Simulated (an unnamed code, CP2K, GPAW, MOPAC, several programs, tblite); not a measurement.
WTe2 (P6_3/mmc) from semi-empirical methods to plane-wave DFT

A 6-atom cell of WTe2 (P6_3/mmc) from a materials database, relaxed with r2SCAN+rVV10 in the unnamed code, was computed with several methods. It is hexagonal, P6_3/mmc (No. 194); a = 3.539 Å, c = 14.206 Å in the conventional setting, 25.68 Å³ an atom. Te is surrounded by 3 W at 2.72 Å; W is surrounded by 6 Te at 2.72 Å. The values are computed, spin-unpolarised, and not measurements.

Space group P6_3/mmc (No. 194). a = 3.539 Å, b = 3.539 Å, c = 14.206 Å, α = 90.00°, β = 90.00°, γ = 120.00°
```json
{"atom": "Te", "site": "4f", "symmetry": "3m.", "x": "0.3333", "y": "0.6667", "z": "0.8767"}
{"atom": "W", "site": "2c", "symmetry": "-6m2", "x": "0.3333", "y": "0.6667", "z": "0.2500"}
```

Gaps and times are for a single point on this cell; volume and bulk modulus come from each method's own relaxation or energy curve at fixed shape, which is too stiff where a cell has free coordinates or axes. Times are rough, from shared hosts (Arm Neoverse V2), and each method has its own mesh and cell size. A double dagger marks a value from a curve with shape and coordinates held. PM7 (MOPAC) and PM6 (MOPAC): levels, charges or heat of formation failed a check of plausibility, so no values are given. PM6 (MOPAC), PM7 (MOPAC), GFN1-xTB (tblite), GFN2-xTB (tblite) treat a cluster of cells at its zone centre, which samples few k points: where these miss a band edge, the gap comes out too large for that reason alone. Gaps from k meshes are read at a limited set of points (mesh, symmetry points, PBE's band edges), so each method's own least gap may be somewhat smaller. xTB and the PM methods were fitted mostly to molecules, and can miss a solid's gap by electronvolts. Minimal bases can be far off for gaps. Curves at held shape can't give the bulk modulus of a layered or molecular crystal, so none is listed. GLLB-SC's gap includes the derivative discontinuity. d marks a direct gap, i an indirect one (no mark: not told apart), a dash a value that wasn't computed or didn't pass its checks.

| method | kind | gap (eV) | own volume (Å³/atom) | bulk modulus (GPa) | atoms computed | processor time |
| --- | --- | --- | --- | --- | --- | --- |
| light PBE (260 eV, its own mesh) | light plane-wave | 0.87 i | – | – | 6 | 3 s |
| GFN1-xTB (tblite) | tight binding | 1.31 | 24.63‡ | – | 54 | – |
| PM7 (MOPAC) | semi-empirical | – | – | – | 54 | – |
| GFN2-xTB (tblite) | tight binding | 0.46 | – | – | 54 | – |
| PBE/SZV (CP2K) | small basis | 0.56 i | – | – | 6 | – |
| PBE | semilocal | 0.87 i | – | – | 6 | 20 s |
| PBE/DZVP (CP2K) | small basis | 0.86 i | 26.75‡ | – | 6 | – |
| r2SCAN | semilocal | 0.98 i | – | – | 6 | 41 s |
| PM6 (MOPAC) | semi-empirical | – | – | – | 54 | – |
| GLLB-SC (GPAW) | model potential | 1.28 | – | – | 6 | – |

Against r2SCAN (0.98 eV) the nearest gap at the points sampled is that of PBE (-0.11 eV) and the farthest that of GFN2-xTB (tblite) (-0.52 eV). r2SCAN is only a yardstick of convenience: semilocal gaps usually lie below measured ones, which GLLB-SC and hybrids aim to mend.

Spin-orbit coupling is left out, which matters wherever the heavy atoms make up the band edges.
